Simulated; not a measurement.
# AlP: under pressure, part 2 of 2

The task, for AlP: follow cell and modes under pressure.

DFT PBE, scalar-relativistic, plane waves, PAW. Earlier steps stand in the parts before.

## 3. Variant: ecutwfc 550 eV, occupations.method cold, occupations.width 0.1

The COD entry's cell or inner coordinates are ideal or old and differ from later refinements, so a difference from it is no clean test against experiment.

The input, input.yaml:

```yaml
crystal:
  lattice:
    - [0.0, 2.5755601463, 2.5755601463]
    - [2.5755601463, 0.0, 2.5755601463]
    - [2.5755601463, 2.5755601463, 0.0]
  atoms:
    - { symbol: Al, position: [0.0, 0.0, 0.0] }
    - { symbol: P, position: [0.75, 0.75, 0.75] }
basis:
  ecutwfc: "550 eV"
kpoints:
  mp_grid: { grid: [8, 8, 8] }
hamiltonian:
  xc: pbe
scf:
  occupations: { method: cold, width: 0.1 }
output:
  forces: true
  eigenvalues: true
  stress: true
```

Command:

```console
$ dft run input.yaml --threads 1 --pin off --max-ram 3072MiB --backend cpu --events-out ev --progress --plain --runs-dir out
```

Output, shortened:

```text
Warning: RAYON_NUM_THREADS=1 ignored (pool sized by the plan → 1); use --threads N
[...]
Pseudopotentials: kind: paw
Pseudopotential: Al, paw, valence charge 3, recommended cutoff 420 eV (normal), Al.paw
Pseudopotential: P, paw, valence charge 5, recommended cutoff 420 eV (normal), P.paw
Functional definition: PBE
[...]
Crystal: 2 atoms, lattice volume = 34.170 Å³
Basis set: ecut = 550 eV, 965 PW (Γ), exchange–correlation on 60×60×60 points (8 copies of the dense FFT grid, shifted against one another)
Bands: 8, of which v1, the nominal top of the filled ones, is band 4 counted from 1 (3 counted from 0)
Symmetry: 24 space group operations
Space group: F-43m (ITA 216), of the structure as read, at distance tolerance 3.2e-5 Å
k-points: 29 of 512 (time reversal used)
[...]
SCF iter   1: F=—  HF=-1293.943049 eV  |F-HF|=—  |Δ(HF+E_count)|=         —  Δρ=8.25e-4  dr2=1.69e-4  ethr=1.77e-3  ⟨swp⟩=6.0  Hψ=2129  notcnv=0
[...]
Free energy (F): -1293.943218 eV
[...]
E sigma→0 (E₀):  -1293.943218 eV
Fermi energy:    7.531248 eV
Step filling:    the computed levels leave a gap of 1.1758 eV = 11.8 smearing widths at the electron count; against every level under it full and every level over it empty, smearing changes F+E_penalty+E_count by +5.16e-19 meV and its σ→0 estimate by -2.16e-16 meV
[...]
--- Forces (eV/Å), atoms counted from 1 ---
  atom   1  Al    -0.00000000     0.00000000     0.00000000
  atom   2  P      0.00000000    -0.00000000     0.00000000
[...]
--- Stress (GPa, compression-positive) ---
       24.997421       0.000000      -0.000000
        0.000000      24.997421       0.000000
       -0.000000       0.000000      24.997421
  P = ⅓ Tr σ = 24.9974 GPa (249.974 kbar)
--- Band table (eV; the first three rows and the last of 29) ---
  k-point 0: bands = ["-5.7220", "6.8737", "6.8737", "6.8737", "11.6661", "11.6661", "11.6661", "11.7204"]
[...]
```

Wall time 0.69 s (1 thread of Intel Xeon 6975P-C (Granite Rapids), shared host); peak memory 0.35 GiB.

```
    run     ending        energy change  pressure (GPa)  gap (eV)  force (eV/Å)  cycles    time
 step 2  converged                    0            25.0      1.18          0.00      39   6.5 s
variant  converged  -0.4 meV/atom (σ→0)            25.0      1.18          0.00       5  0.69 s
```

Changing the cutoff and smearing leaves the energy as it was (-0.4 meV/atom).

## 4. Relaxing again at 25 GPa, on a finer mesh

What is minimised here is the enthalpy; the energy can go up as the cell is squeezed.

The input, input.yaml:

```yaml
crystal:
  lattice:
    - [0.0, 2.5755601463, 2.5755601463]
    - [2.5755601463, 0.0, 2.5755601463]
    - [2.5755601463, 2.5755601463, 0.0]
  atoms:
    - { symbol: Al, position: [0.0, 0.0, 0.0] }
    - { symbol: P, position: [0.75, 0.75, 0.75] }
basis:
  ecutwfc: 420
kpoints:
  mp_grid: { grid: [10, 10, 10] }
hamiltonian:
  xc: pbe
scf:
  occupations: { method: fixed }
output:
  forces: true
  stress: true
  eigenvalues: true
relax:
  adjacent_minimum: "off"
  f_tol: 0.001
  max_steps: 60
  cell: { stress_tol: 0.02, p_target: 25.0 }
```

Command:

```console
$ dft run input.yaml --threads 1 --pin off --max-ram 3072MiB --backend cpu --events-out ev --progress --plain --runs-dir out
```

Output, shortened:

```text
Warning: RAYON_NUM_THREADS=1 ignored (pool sized by the plan → 1); use --threads N
[...]
Pseudopotentials: kind: paw
Pseudopotential: Al, paw, valence charge 3, recommended cutoff 420 eV (normal), Al.paw
Pseudopotential: P, paw, valence charge 5, recommended cutoff 420 eV (normal), P.paw
Functional definition: PBE
[...]
Crystal: 2 atoms, lattice volume = 34.170 Å³
Basis set: ecut = 420 eV, 645 PW (Γ), exchange–correlation on 50×50×50 points (8 copies of the dense FFT grid, shifted against one another)
Bands: 8, of which v1, the nominal top of the filled ones, is band 4 counted from 1 (3 counted from 0)
Symmetry: 24 space group operations
Space group: F-43m (ITA 216), of the structure as read, at distance tolerance 3.2e-5 Å
k-points: 47 of 1000 (time reversal used)
[...]
E sigma→0 (E₀):  -1293.943511 eV
Fermi energy:    6.872950 eV
[...]
--- Forces (eV/Å), atoms counted from 1 ---
  atom   1  Al    -0.00000000     0.00000000     0.00000000
  atom   2  P      0.00000000    -0.00000000    -0.00000000
[...]
--- Stress (GPa, compression-positive) ---
       24.986644      -0.000000      -0.000000
       -0.000000      24.986644       0.000000
        0.000000       0.000000      24.986644
  P = ⅓ Tr σ = 24.9866 GPa (249.866 kbar)
--- Band table (eV; the first three rows and the last of 47) ---
  k-point 0: bands = ["-5.7226", "6.8729", "6.8729", "6.8729", "11.6661", "11.6661", "11.6661", "11.7199"]
[...]
--- Relaxed structure (1 steps of the walk, 1 accepted, 1 SCFs on fresh bases) ---
  F+E_penalty+E_count = -1293.94351129 eV   max|allowed force component| = 1.388e-16 eV/Å   (the final SCF, on the basis selected at the relaxed cell)
  cell:  # Å, volume = 34.1700 Å³
    - [0.0, 2.5755601463, 2.5755601463]
    - [2.5755601463, 0.0, 2.5755601463]
    - [2.5755601463, 2.5755601463, 0.0]
  atoms:
    - { symbol: Al, position: [0.0, 0.0, 0.0] }
    - { symbol: P, position: [0.75, 0.75, 0.75] }
```

Wall time 1.9 s (1 thread of Intel Xeon 6975P-C (Granite Rapids), shared host); peak memory 0.36 GiB.

Relaxation path:

```
step  E - E(step 1) (eV/cell)  largest force component (eV/Å)  pressure (GPa)  volume (Å³)
   1                   0.0000                          0.0000           24.99        34.17
   2                   0.0000                          0.0000           24.99        34.17
```

Step 1 is the start. Step 2 repeats the geometry before it on a plane-wave basis chosen anew for that cell, so its energy need not be comparable with the rows above.

Lengths and angles in the start's conventional setting:

«Before» is this run's own start.

|  | before | after | change |
| --- | --- | --- | --- |
| a (Å) | 5.151 | 5.151 | 0.0 % |
| b (Å) | 5.151 | 5.151 | 0.0 % |
| c (Å) | 5.151 | 5.151 | 0.0 % |
| volume (Å³/atom) | 17.09 | 17.09 | 0.0 % |
| shortest distance (Å) | 2.231 | 2.231 | 0.0 % |
| space group (0.01 Å) | F-43m | F-43m | same |

Forces and stress were held to the start's 24 operations: a distortion of lower symmetry was not tested.

## 5. Phonons at Γ at 25 GPa

Changes to input.yaml since step 4:

```diff
@@ -17,9 +17,7 @@
 output:
-  forces: true
-  stress: true
   eigenvalues: true
-relax:
-  adjacent_minimum: "off"
-  f_tol: 0.001
-  max_steps: 60
-  cell: { stress_tol: 0.02, p_target: 25.0 }
+phonons:
+  method: dfpt
+  dielectric: true
+  rigid_motions: translations
+  eigenvectors: true
```

Command:

```console
$ dft run input.yaml --threads 1 --pin off --max-ram 3072MiB --backend cpu --events-out ev --progress --plain --runs-dir out
```

Output:

```text
Warning: RAYON_NUM_THREADS=1 ignored (pool sized by the plan → 1); use --threads N
Engine: dft, x86_64-unknown-linux-gnu
Pseudopotentials: kind: paw
Pseudopotential: Al, paw, valence charge 3, recommended cutoff 420 eV (normal), Al.paw
Pseudopotential: P, paw, valence charge 5, recommended cutoff 420 eV (normal), P.paw
Functional definition: PBE
  parameter kappa = 0.804
  parameter beta = 0.06672455060314922
  exchange = pbe_x(kappa = kappa, mu = beta*pi^2/3)
  correlation = pbe_c(beta = beta)
Crystal: 2 atoms, lattice volume = 34.170 Å³
Basis set: ecut = 420 eV, 645 PW (Γ), exchange–correlation on 50×50×50 points (8 copies of the dense FFT grid, shifted against one another)
Bands: 8, of which v1, the nominal top of the filled ones, is band 4 counted from 1 (3 counted from 0)
Symmetry: 24 space group operations
k-points: 171 of 1000 (irreducible under 4 space group operations, time reversal used)
Non-local potential: Al, projectors of the file, l = 0: 2, l = 1: 2, l = 2: 1
Non-local potential: P, projectors of the file, l = 0: 2, l = 1: 2, l = 2: 2
PAW form: soft (Blöchl's): semilocal exchange-correlation on the pseudo side does not see the compensation charge
PAW one-centre angular grid: Al, 110 points (default); XC on 64 Gauss nodes
PAW one-centre angular grid: P, 110 points (default); XC on 64 Gauss nodes
Initial density: superposition of atomic densities (neutral atoms: chi_scale 0, normalization atom), corrected by the library's trained network
Initial wavefunctions: pseudopotential atomic-orbital guess
Functional: x = pbe(κ = 0.804, μ = 0.2195149727645171), c = pbe(β = 0.06672455060314922)
SCF iter   1: F=—  HF=-1293.943494 eV  |F-HF|=—  |Δ(HF+E_count)|=         —  Δρ=8.42e-4  dr2=1.91e-4  ethr=1.77e-3  ⟨swp⟩=5.1  Hψ=10093  notcnv=0  defer=313
preconditioner: auto → none  [insulator: Δε(μ)=1.170 eV  Ē_g=10.825 eV  n_scr=8 (ndim 8)  ℏωp=18.0 eV  f_vac=0.000  ε∞_Penn≈3.8]
SCF iter   2: F=—  HF=-1293.943461 eV  |F-HF|=—  |Δ(HF+E_count)|=   3.35e-5  Δρ=3.88e-4  dr2=2.43e-5  ethr=2.39e-6  ⟨swp⟩=2.8  Hψ=3935  notcnv=0  defer=333
SCF iter   3: F=—  HF=-1293.943510 eV  |F-HF|=—  |Δ(HF+E_count)|=   4.94e-5  Δρ=8.39e-5  dr2=1.73e-6  ethr=3.04e-7  ⟨swp⟩=2.0  Hψ=2102  notcnv=0  defer=330
SCF iter   4: F=—  HF=-1293.943511 eV  |F-HF|=—  |Δ(HF+E_count)|=   1.18e-6  Δρ=2.21e-5  dr2=1.44e-7  ethr=2.16e-8  ⟨swp⟩=2.4  Hψ=2063  notcnv=0  defer=290
SCF iter   5: F=—  HF=-1293.943511 eV  |F-HF|=—  |Δ(HF+E_count)|=   8.20e-8  Δρ=6.15e-6  dr2=1.05e-8  ethr=1.80e-9  ⟨swp⟩=2.2  Hψ=2081  notcnv=0  defer=281
SCF iter   6: F=—  HF=-1293.943511 eV  |F-HF|=—  |Δ(HF+E_count)|=  2.29e-10  Δρ=7.16e-7  dr2=2.30e-10  ethr=1.31e-10  ⟨swp⟩=2.3  Hψ=2077  notcnv=0  defer=281
SCF iter   7: F=-1293.943511 eV  HF=-1293.943511 eV  |F-HF|=1.41e-11  |Δ(HF+E_count)|=  2.77e-11  Δρ=2.65e-7  dr2=2.43e-11  ethr=1.25e-12  ⟨swp⟩=10.8  Hψ=10885  notcnv=0
SCF 1 converged in 7 iterations: F = -1293.943511 eV  dr2 = 2.43e-11
NSCF: frozen V_eff on 2 k-points
DFPT response loops at Γ: preconditioner auto → none (the input reference at scf.mixing.eps_inf says where Resta's filter doesn't serve); β = 0.50; Broyden in place of MSR1
── the response to a field inside a basis, on 10×10×10 k-points: an SCF that follows is theirs, and a resumed run solves both again ──
Bands: 5, of which v1, the nominal top of the filled ones, is band 4 counted from 1 (3 counted from 0)
k-points: 110 of 1000 (irreducible under 6 space group operations, time reversal used)
Initial density: handed on by an earlier stage of this run
Initial wavefunctions: pseudopotential atomic-orbital guess (no wavefunctions were taken with the density)
Eigensolver: Dense (110 Hₖ)
SCF iter   1: F=—  HF=-1293.943378 eV  |F-HF|=—  |Δ(HF+E_count)|=         —  Δρ=6.00e-5  dr2=2.06e-7  ethr=1.00e-1
preconditioner: auto → none  [insulator: Δε(μ)=1.341 eV  Ē_g=8.398 eV  n_scr=8 (ndim 8)  ℏωp=18.0 eV  f_vac=0.000  ε∞_Penn≈5.6]
SCF iter   2: F=-1293.943379 eV  HF=-1293.943378 eV  |F-HF|=2.34e-7  |Δ(HF+E_count)|=   6.38e-7  Δρ=3.11e-5  dr2=4.59e-8  ethr=2.57e-9
SCF 1 converged in 2 iterations: F = -1293.943379 eV  dr2 = 4.59e-8
DFPT response loops at Γ: mixed as the last ones told, above
SCF converged after 7 iterations
Free energy (F): -1293.943511 eV
Harris-Foulkes:  -1293.943511 eV  (|F-HF|=1.41e-11)
Internal energy: -1293.943511 eV  (E = F + TS)
E sigma→0 (E₀):  -1293.943511 eV
Fermi energy:    6.872950 eV
--- Per-component energies (eV) ---
  E_band       = 15.819216
  E_kinetic    = 100.141543
  E_local      = -69.307918  (includes V_loc(G=0)·N_el)
  E_nonlocal   = 46.680666
  E_hartree    = 21.813070
  E_xc         = -104.070558
  E_vxc        = -93.315814  (∫ρ·V_xc dr)
  E_paw        = -1037.689879  (= ΣΔE_a)
  E_vpaw       = -12.005413  (= ΣTr[D̂ρ^β])
  E_aug_tail   = 0.000000  (compensation charges beyond the density's cutoff)
  E_ewald      = -251.510436
  E_smearing   = -0.000000  (= −TS)
  E_closure    = 0.000000  (closes the sum)
  Σ components = -1293.943511   (vs F -1293.943511, Δ=0.00e0)
--- Band table (eV; the first three rows and the last of 171) ---
  k-point 0: bands = ["-5.7226", "6.8730", "6.8730", "6.8730", "11.6661", "11.6661", "11.6661", "11.7199"]
  k-point 1: bands = ["-5.5887", "5.9707", "6.7575", "6.7575", "11.4808", "11.8937", "11.8937", "12.6004"]
  k-point 2: bands = ["-5.1985", "4.2410", "6.5003", "6.5003", "11.0722", "12.2453", "12.2453", "14.2516"]
  k-point 170: bands = ["-2.7577", "1.4414", "2.8968", "3.9573", "11.0498", "12.6610", "13.7862", "14.5783"]
--- Phonons (Γ-DFPT): 2 representative perturbations + reference, on 171 of 1000 k-points (Σ response iterations 6) ---
  k mesh reduced under 4 symmetry operations, with k and −k counted as one. Each operation leaves every solved perturbation unchanged. A smaller set is not considered because the run solves the response to a homogeneous field
  ASR residual: 9.023e-5 → 0.000e0 eV/Å²; symmetrization residual: 1.836e-7 eV/Å²
  ASR residual per site (eV/Å²): 5.10e-5 9.02e-5
  Γ frequencies (cm⁻¹): 0.00 0.00 0.00 540.34 540.34 540.34
  ε∞ (high-frequency dielectric tensor):
        8.132228    -0.000000    -0.000000
       -0.000000     8.132228     0.000000
       -0.000000     0.000000     8.132228
  ε⁰ (static dielectric tensor: ions relaxed, cell fixed):
        9.686511    -0.000000    -0.000000
       -0.000000     9.686511     0.000000
       -0.000000     0.000000     9.686511
  ε⁰ − ε∞ (ionic part):
        1.554283    -0.000000    -0.000000
       -0.000000     1.554283     0.000000
       -0.000000     0.000000     1.554283
  softest optical mode at Γ: 540.34 cm⁻¹; the repairs (sum rule, projections) moved no ω² at Γ by more than (0.90 cm⁻¹)²
  Born effective charges Z* (e; rows j = field, columns β = displacement):
    site 0:
         2.13172   -0.00000    0.00000
        -0.00000    2.13172    0.00000
        -0.00000    0.00000    2.13172
    site 1:
        -2.13172    0.00000   -0.00000
         0.00000   -2.13172   -0.00000
         0.00000   -0.00000   -2.13172
  Z* charge neutrality: 2.012e-4 e pre-enforcement
  solved inside a basis spanned on kpoints, on 10×10×10 k-points, its susceptibility summed on 14×14×14: ε∞ is read to err by 2.2e-2, Z* by 7.0e-3 e (field_mesh: kpoints solves on kpoints); Z* is corrected for what the basis lacks
  optical modes at Γ without the LO–TO term, one row a degenerate level:
      ω (cm⁻¹)  modes    IR ((D/Å)²/amu)
        540.34      3            21.8110
  optical modes at Γ + LO–TO along q̂ = [1.0000, 0.0000, 0.0000]:
      ω (cm⁻¹)  modes    IR ((D/Å)²/amu)
        540.34      2            14.5406
        589.72      1             7.2703
  optical modes at Γ + LO–TO along q̂ = [0.0000, 1.0000, 0.0000]:
      ω (cm⁻¹)  modes    IR ((D/Å)²/amu)
        540.34      2            14.5406
        589.72      1             7.2703
  optical modes at Γ + LO–TO along q̂ = [0.0000, 0.0000, 1.0000]:
      ω (cm⁻¹)  modes    IR ((D/Å)²/amu)
        540.34      2            14.5406
        589.72      1             7.2703
```

Run time: 18 s. Hardware: 1 thread of Intel Xeon 6975P-C (Granite Rapids), shared host; peak memory 0.54 GiB.

The optical modes at Γ, the three translations left out and without the macroscopic field of LO modes (i: imaginary):

```
cm⁻¹  modes  IR intensity ((D/Å)²/amu)
 540      3                      21.81
```

Diagonal Born charges in e, distinct sites:

```
atom   Z*xx   Z*yy   Z*zz   mean
 Al1   2.13   2.13   2.13   2.13
  P2  -2.13  -2.13  -2.13  -2.13
```

Each polar mode adds Δε = (4.92064×10⁷/V)·S/ν² along x (S its oscillator strength in e²/amu, ν in cm⁻¹, V = 34.17 Å³):

```
ν (cm⁻¹)    S_xx    Δε
   540.3  0.3151  1.55
```

The sum is 1.55; with ε∞,xx = 8.13 that makes 9.69, and the run's static tensor has 9.69.

For a wave vector along x the longitudinal modes lie at 590 cm⁻¹. The Lyddane–Sachs–Teller product Π(ν_LO/ν_TO)² = 1.19 matches ε0/ε∞ = 1.19.

## 6. The pressures side by side

– marks what wasn't computed in this session; modes, where two pressures or more have them, stand by rank, without the LO field. With fixed occupations a gap that closes under pressure can go unseen.

|  | 0 GPa | 25 GPa |
| --- | --- | --- |
| volume (Å³/atom) | 20.89 | 17.09 |
| gap on the mesh (eV) | 1.63 | 1.18 |
| ε∞, mean | – | 8.13 |
| ε0, mean | – | 9.7 |

## 7. Outcome

What follows sums up all 2 parts.

| quantity | value |
| --- | --- |
| optical modes at Γ (without the LO field) at 25 GPa | 540 cm⁻¹ |
| ε∞, principal values at 25 GPa | 8.13 |
| volume at 25 GPa | 0.818 of that at rest |
| step 3, run with ecutwfc 550 eV, occupations.method cold, occupations.width 0.1 (against step 2) | -0.4 meV/atom |

In words: At 25 GPa the volume is 18.2 % smaller. The gap on the mesh goes from 1.63 to 1.18 eV. Other phases may be more stable at such pressures.

The gaps are Kohn-Sham values of a semilocal functional, not quasiparticle or optical gaps. Such gaps usually fall short of the measured ones.
